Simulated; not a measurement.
Mg3Fe under changes of volume

One of the cells (17.632 Å³/atom); the others are scaled copies at fixed shape and fractional positions:

```
Fe Mg
1.0
     2.93339    0.00000    0.00000
     0.00000    4.66957    0.00000
     0.00000    0.00000    5.14882
Fe Mg
1 3
Direct
  0.00000 0.00000 0.15881
  0.00000 0.50000 0.85784
  0.50000 0.50000 0.32017
  0.50000 0.00000 0.66317
```

The cell comes from a database or a generator and needn't be the stable form of this composition.

| Property | Result |
| --- | --- |
| Program | unnamed code |
| Functional | PBE |
| Potentials or basis | built-in PAW |
| Cutoff | 420 eV (not typed: the program's choice for these potentials) |
| k mesh | 9 × 6 × 5 |
| Occupations | fermi-dirac, width 0.05 eV |
| Spin | collinear spin, ferromagnetic start |
| Starting moments | [3.0, 0.0, 0.0, 0.0] μB |

```tsv
volume (Å³/atom)	energy over the lowest point (meV/atom)	pressure (GPa)	moment (μB per cell)	largest force (eV/Å)
16.574	42.89	7.3	2.18	0.214
16.926	28.55	5.8	2.23	0.197
17.279	?	?	?	?
17.632	9.21	3.1	2.31	0.162
17.984	3.72	1.9	2.34	0.145
18.337	0.72	0.8	2.37	0.129
18.690	0.00	-0.1	2.39	0.115
```

What does the run at 17.279 Å³/atom give?

Energy over the lowest point 17.42 meV/atom; pressure 4.4 GPa; moment 2.27 μB per cell; largest force 0.180 eV/Å.

Worked out: A Birch-Murnaghan fit of order 3 (a polynomial in V^(-2/3)) to the other rows has its minimum at 18.63 Å³/atom with B0 = V·E''(V) = 51 GPa and B' = 3.5 at fixed shape and positions, which overstates the stiffness. It gives 17.40 meV/atom at 17.279 Å³/atom, against the run's 17.42, and -dE/dV = 4.4 GPa, against 4.4. A parabola through the other rows of the moment, of slope 0.114 μB per Å³/atom there, gives 2.27 μB, against the run's 2.27.

Energies are extrapolated to zero smearing.

Timing: 7 timed runs behind this (PBE single point; inputs of 4 atoms) took 25 to 44 s of wall time each (median 34 s), on 2 threads of Intel Xeon at 2.5 GHz (Skylake/Cascade Lake). Launch command: `dft run input.yaml --threads 2 --pin off --max-ram 5120MiB --backend cpu --events-out ev --progress --plain --runs-dir out`. The hosts were shared, so the times are rough. The program was a development build.
